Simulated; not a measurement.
Crystal: TaN.

```
CELL_PARAMETERS angstrom
0.00000 2.21132 2.21132
2.21132 0.00000 2.21132
2.21132 2.21132 0.00000
ATOMIC_POSITIONS crystal
Ta 0.50000 0.50000 0.50000
N 0.00000 0.00000 0.00000
```

The cell comes from a database or a generator and needn't be the stable form of this composition.

Program: an electronic-structure code. Alike in all runs: task band structure; potentials or basis all-electron LAPW, scalar-relativistic; no spin polarisation; cell as given; k mesh 10 × 10 × 10; cutoff (eV) 355; smearing fermi-dirac 0.05 eV; basis error allowed 0.001 eV/atom.

Q: Order these runs on this cell by their pressure, lowest first.
A. level r2SCAN
B. level PBEsol
C. level revPBE
D. level BLYP

A: B (-10.7 GPa), A (-6.1 GPa), C (2.2 GPa), D (10.4 GPa).

Runs at the PBE level aren't shown here.

Time and hardware: 4 timed runs behind this (inputs of 2 atoms) took 14 to 19 s of wall time each, on one thread of Arm Neoverse V2. The hosts were shared with other jobs. The program was a development build.
